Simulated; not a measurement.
The system is HgTe.

```xyz
6
Lattice="4.6554 0.0000 0.0000 -2.3277 4.0317 0.0000 0.0000 0.0000 10.4232" Properties=species:S:1:pos:R:3 pbc="T T T"
Hg    3.1837    0.0000    3.4744
Hg   -1.5918    2.7571    6.9488
Hg    0.7359    1.2746    0.0000
Te    2.3949    0.0000    8.6860
Te   -1.1974    2.0740    1.7372
Te    1.1303    1.9577    5.2116
```

Measurements of this composition are mostly on another form, of space group No. 216.

Base run:

* Program: an electronic-structure code
* Functional: PBEsol
* Potentials or basis: all-electron LAPW, scalar-relativistic
* Cutoff: 257 eV (chosen from the basis error)
* Basis error allowed: 0.002 eV/atom
* k mesh: 7 × 7 × 3
* Occupations: fermi-dirac, width 0.05 eV
* Spin: no spin polarisation

Its results: band gap on the k mesh 0.64 eV, indirect (least direct gap 0.79 eV); pressure -1.7 GPa; largest force 0.031 eV/Å.

Task: The run is repeated on the same cell with these changes: functional from PBEsol to LDA. What comes out?

Result: Band gap on the k mesh 0.60 eV, indirect (least direct gap 0.75 eV); pressure -3.2 GPa; largest force 0.120 eV/Å.

LDA binds more tightly than PBEsol, so the same cell stands under less pressure.

Caveats: spin-orbit coupling is left out, which moves the levels of the heavy elements.

Wall-clock times with 6 atoms in the input: LDA band structure, 4.1 min; PBEsol band structure, 4.3 min. They ran on 4 threads of AMD EPYC 7571. Launch command: `dft run input.yaml --threads 4 --pin off --max-ram 12288MiB --backend cpu --events-out ev --progress --plain --runs-dir out`. Each time covers all that its run computed. The hosts were shared, and the program was a development build.
